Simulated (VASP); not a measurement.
AgI in VASP: convergence with ENAUG

Input of the first run (ENAUG 300); the others differ in this setting and in those tied to it:

INCAR

```
ALGO     = Normal         # electronic algorithm
EDIFF    = 1E-7           # SCF threshold, eV
ENAUG    = 300          
ENCUT    = 520            # plane-wave cutoff, eV
GGA      = PS             # functional
ISIF     = 2              # what is computed and relaxed
ISMEAR   = 0              # smearing method
LASPH    = True           # aspherical terms in the spheres
LCHARG   = False          # write CHGCAR
LREAL    = False          # projectors in reciprocal space
LWAVE    = False          # write WAVECAR
NELM     = 100            # most SCF steps
PREC     = Medium         # precision mode
SIGMA    = 0.02           # smearing width, eV
```

File KPOINTS:

```
k-points
0
Gamma
  5 5 5
```

Contents of POSCAR:

```
AgI
1.0
    0.0000000000      3.2365000000      3.2365000000
    3.2365000000      0.0000000000      3.2365000000
    3.2365000000      3.2365000000      0.0000000000
I Ag
1 1
Direct
    0.7504400000      0.7502170000      0.7501070000
    0.0001360000     -0.0046270000      0.0012770000
```

Potentials or basis: VASP PAW PBE potentials, release 64 (I, Ag).

Run with:

```bash
$ cat potpaw_PBE.64/I/POTCAR potpaw_PBE.64/Ag/POTCAR > POTCAR
$ mpirun -np 1 vasp_std > vasp.out
```

The cell isn't the ideal one: atoms moved at random, drawn with an rms of 0.02 Å.

Hardware: 1 thread of Intel(R) Xeon(R) Platinum 8259CL CPU @ 2.50GHz (Skylake/Cascade Lake) (shared host).

```tsv
ENAUG	energy less the tightest run, at zero smearing (meV/atom)	SCF cycles	CPU time (s)	peak memory (GiB)
300	-0.38	12	32	0.16
400	-0.18	12	34	0.17
500	0.03	12	37	0.17
700	0.00	12	31	0.17
900	0.00	12	37	0.18
1200	-0.01	12	44	0.19
1600	0.00	12	34	0.21
```

Against the tightest run, the energy stays within 1 meV/atom from 300 on. The tightest run that finished is the yardstick and may itself not be fully converged.
